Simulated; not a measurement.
Runs of the program on Ru. It takes space group P6_3/mmc (No. 194, hexagonal). Conventional cell: a = 2.706 Å, b = 2.706 Å, c = 4.282 Å, α = 90.00°, β = 90.00°, γ = 120.00°. Ru (site symmetry -6m2) is surrounded by 12 Ru at 2.65 to 2.71 Å.

```tsv
task	level	potentials or basis	spin	U	cell	k mesh	cutoff (eV)	smearing	optics k mesh	broadening	start of the occupations	double counting	hubbard projectors	basis error allowed	other keys	mesh quality	gap on the mesh (eV)	pressure (GPa)	moment (μB)
single point	PBEsol-PBE	all-electron LAPW, point nuclei	non-collinear, antiferromagnetic start	-	volume scaled by 0.8	8 × 8 × 4	306	gaussian 0.1 eV	-	-	-	-	-	0.002 eV/atom	-	coarse	none	110.8	0.00
optical spectrum	PBE-PBEsol	all-electron LAPW, non-relativistic	off	-	cell squeezed	-	377	fermi-dirac 0.025 eV	11 × 11 × 6	0.15 eV	-	-	-	0.00025 eV/atom	hamiltonian.pseudopotentials.lapw.basis_error = 0.00025	not flagged	none	-	-
relaxation of the atoms	revPBE+D4+U	all-electron LAPW, relativistic spinors	SOC, no magnetisation	Ru d U = 1 eV	atoms relaxed from: cell strained at random	8 × 8 × 4	-	fermi-dirac 0.1 eV	-	-	auto	fll	ortho-atomic	0.0005 eV/atom	hamiltonian.pseudopotentials.lapw.basis_error = 0.0005	coarse	none	-2.7	-
density of states	RPBE-LYP	all-electron LAPW, scalar-relativistic	collinear, ferromagnetic start	-	volume scaled by 1.04	-	273	tetrahedron	-	-	-	-	-	0.001 eV/atom	-	not flagged	none	10.3	0.00
projected density of states	RPBE	all-electron PAW datasets made for the crystal	collinear, ferrimagnetic start	-	volume scaled by 0.92	11 × 11 × 6	320	fermi-dirac 0.05 eV	-	-	-	-	-	-	-	not flagged	-	(a)	0.00
optical spectrum	r2SCAN+D3(BJ)	all-electron LAPW, point nuclei	off	-	volume scaled by 0.88	-	308	fermi-dirac 0.1 eV	11 × 11 × 6	0.1 eV	-	-	-	0.001 eV/atom	-	not flagged	none	-	-
phonons	BLYP	all-electron LAPW, scalar-relativistic	off	-	as given	11 × 11 × 6	278	fermi-dirac 0.15 eV	-	-	-	-	-	0.002 eV/atom	-	not flagged	none	-	-
```

Q: Fill in the values left out.

A: (a) 43.1.

Caveats: some runs use coarse meshes; the starting moments weren't kept (some runs); local fields are left out (some runs); independent-particle spectra lack excitons (some runs); the intraband (Drude) part of a metal's response may be missing (some runs); pairwise dispersion overbinds metals, which lowers pressure and volume (some runs); the program warned that the printed levels may be off, so bands, gaps and densities of states are rough (some runs); relativity is left out, which matters for the heavier elements (some runs).

A k mesh can miss the band edges, and rows without SOC leave out spin-orbit coupling on Ru.

A gap of «none» marks a metal or a gap under the smearing width.

The runs don't all hold the same shells in valence.

Runs at the PBE level aren't shown here.

Time and hardware: 7 timed runs behind this needed 27 s to 15 min of wall time each (median 2.5 min), on one thread of various Intel Xeon processors. For example: BLYP phonon run, 86 s; PBEsol-PBE single point (2 atoms), 2.5 min; revPBE+D4+U relaxation with spin-orbit coupling (2 atoms), 15 min. Launch command of the longest: `dft run input.yaml --threads 1 --pin off --max-ram 3072MiB --backend cpu --events-out ev --progress --plain --runs-dir out`. The times give a sense of scale, and aren't a controlled comparison. The hosts were shared, and the program was a development build.
